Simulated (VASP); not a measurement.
The system is YSb.

```
Sb Y
1.0
     0.00000    3.09500    3.09500
     3.09500    0.00000    3.09500
     3.09500    3.09500    0.00000
Sb Y
1 1
Direct
  0.00000 0.00000 0.00000
  0.50000 0.50000 0.50000
```

* Program: VASP 6.6.1
* Task: relaxation of cell and atoms
* Functional: revPBE
* Dispersion: D4
* Potentials or basis: VASP PAW PBE potentials, release 64 (Sb, Y_sv)
* Cutoff: 600 eV
* k mesh: 8 × 8 × 8
* Occupations: fermi-dirac, width 0.05 eV
* Spin: no spin polarisation

At the start: pressure -1.6 GPa; volume 29.65 Å³/atom.

Task: How do energy, volume and symmetry change on relaxing?

Result: Over 3 steps the energy falls by 3.8 meV/atom and the volume is 28.89 Å³/atom (-2.6 %); space group Fm-3m (No. 225, to 0.05 Å).

The path:
```
step  energy change (eV)  largest force (eV/Å)  pressure (GPa)  volume (Å³)
   1              0.0000                0.0000           -1.58        59.29
   2             -0.0045                0.0000            1.10        56.82
   3             -0.0077                0.0000            0.01        57.77
```

Final structure:
```cif
data_structure
_symmetry_space_group_name_H-M 'P 1'
_symmetry_Int_Tables_number 1
_cell_length_a 4.3392
_cell_length_b 4.3392
_cell_length_c 4.3392
_cell_angle_alpha 60.000
_cell_angle_beta 60.000
_cell_angle_gamma 60.000
_cell_volume 57.77
loop_
_atom_site_label
_atom_site_type_symbol
_atom_site_fract_x
_atom_site_fract_y
_atom_site_fract_z
_atom_site_occupancy
Sb1 Sb 0.00000 0.00000 0.00000 1
Y1 Y 0.50000 0.50000 0.50000 1
```

Caveat: the PAW data sets were made with another functional, which shifts forces and pressure a little; pairwise dispersion overbinds metals, which lowers pressure and volume.

Run time: the revPBE+D4 cell relaxation behind this (2 atoms in its input) took 1.8 min on one MPI rank of Intel Xeon Platinum 8488C (Sapphire Rapids). Command: `mpirun -np 1 vasp_std > vasp.out`. The host was shared, so the time is rough.
